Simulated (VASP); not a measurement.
Li3ClO:

```xyz
5
Lattice="3.9083 0.0000 0.0000 0.0000 3.9083 0.0000 0.0000 0.0000 3.9083" Properties=species:S:1:pos:R:3 pbc="T T T"
Cl    0.0000    0.0000    0.0000
O     1.9542    1.9542    1.9542
Li    1.9542    1.9542    0.0000
Li    1.9542    0.0000    1.9542
Li    0.0000    1.9542    1.9542
```

The cell comes from a database or a generator and needn't be the stable form of this composition.

* Program: VASP 6.6.1
* Task: single point
* Functional: PBEsol
* Potentials or basis: VASP PAW PBE potentials, release 64 (Cl, O, Li_sv)
* Cutoff: 520 eV
* k mesh: 7 × 7 × 7
* Occupations: fermi-dirac, width 0.05 eV
* Spin: no spin polarisation

On this cell: largest force zero by symmetry; band gap on the k mesh 4.64 eV, indirect (least direct gap 4.86 eV).

The same run follows on a disturbed copy (atoms moved at random, drawn with an rms of 0.05 Å):

```xyz
5
Lattice="3.9083 0.0000 0.0000 0.0000 3.9083 0.0000 0.0000 0.0000 3.9083" Properties=species:S:1:pos:R:3 pbc="T T T"
Cl    0.0502    0.0378    0.0136
O     1.9658    1.9843    1.9482
Li    1.9390    1.9448   -0.0351
Li    1.9623    0.0081    1.9282
Li   -0.0230    1.9519    1.9337
```

Q: What changes?

A: The energy moves by +1.5 meV/atom; largest force 0.170 eV/Å; band gap on the k mesh 4.64 eV, indirect (least direct gap 4.87 eV).

Forces in eV/Å, atoms in the order of the input:
```
Cl  -0.065  0.003 -0.030
O   -0.056 -0.122 -0.082
Li  -0.009  0.042  0.126
Li  -0.037  0.044 -0.004
Li   0.166  0.033 -0.011
```

Caveats: the PAW data sets were made with another functional, which shifts forces and pressure a little; an odd mesh through Γ misses points on the zone boundary, where band edges often lie.

Of two timed runs behind this (PBEsol single point; inputs of 5 atoms), the shorter needed 22 s of wall time and the longer 2.2 min, on 2 MPI ranks of Intel Xeon Platinum 8375C (Ice Lake). Launch command: `mpirun -np 2 vasp_std > vasp.out`. The hosts were shared with other jobs.
